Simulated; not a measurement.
Bulk crystal (Ba2PbO4) after relaxation:

```cif
data_structure
_symmetry_space_group_name_H-M 'I4/mmm'
_symmetry_Int_Tables_number 139
_cell_length_a 4.3872
_cell_length_b 4.3872
_cell_length_c 13.2945
_cell_angle_alpha 90.000
_cell_angle_beta 90.000
_cell_angle_gamma 90.000
_cell_volume 255.88
loop_
_atom_site_label
_atom_site_type_symbol
_atom_site_symmetry_multiplicity
_atom_site_Wyckoff_symbol
_atom_site_fract_x
_atom_site_fract_y
_atom_site_fract_z
_atom_site_occupancy
Ba1 Ba 4 e 0.00000 0.00000 0.35571 1
Pb1 Pb 2 a 0.00000 0.00000 0.00000 1
O1 O 4 c 0.50000 0.00000 0.00000 1
O2 O 4 e 0.00000 0.00000 0.16413 1
```

Miller indices refer to the conventional cell of I4/mmm (No. 139), a = 4.387 Å, b = 4.387 Å, c = 13.294 Å, α = 90.00°, β = 90.00°, γ = 90.00°. The bulk's gap is 1.31 eV.

Consider the (001) slab of 6 planes, 6.6 Å thick with 15 Å of vacuum as cut; outer planes PbO2 (top) and PbO2 (bottom), all atoms relaxed.

Level of theory: DFT PBE, scalar-relativistic, plane waves, PAW. Plane waves to 420 eV, a k mesh through Γ of 6×6×1 on the computed 10-atom cell and Gaussian smearing (0.05 eV); no spin polarisation. The cell repeats along c with a dipole correction in the vacuum.

The slab isn't stoichiometric (BaPbO3), so its surface energy depends on the chemical potentials and isn't given.

(1) Give the gap of the slab on the mesh.

(2) The top two planes lie 1.918 Å apart in the bulk. How does relaxation change this?

Spin-orbit coupling is left out, which matters for the bands of heavy elements. Gaps are read on the k points sampled, so a band crossing between them can be missed.

## Answers

(1) 0.12 eV.

(2) The spacing becomes 1.770 Å (-7.7 %), and the top plane rumples by 0.107 Å.

Cost: 7 of the runs behind this took 3.5 s to 2.5 min of wall time each (median 39 s), on one thread (processor not recorded). For example: PBE single point (2 runs, 7 to 10 atoms), 24 to 53 s each; PBE relaxation (10 atoms), 2.2 min; PBE cell relaxation (7 atoms), 2.5 min. The times give a sense of scale, and aren't a controlled comparison. The program was a development build.
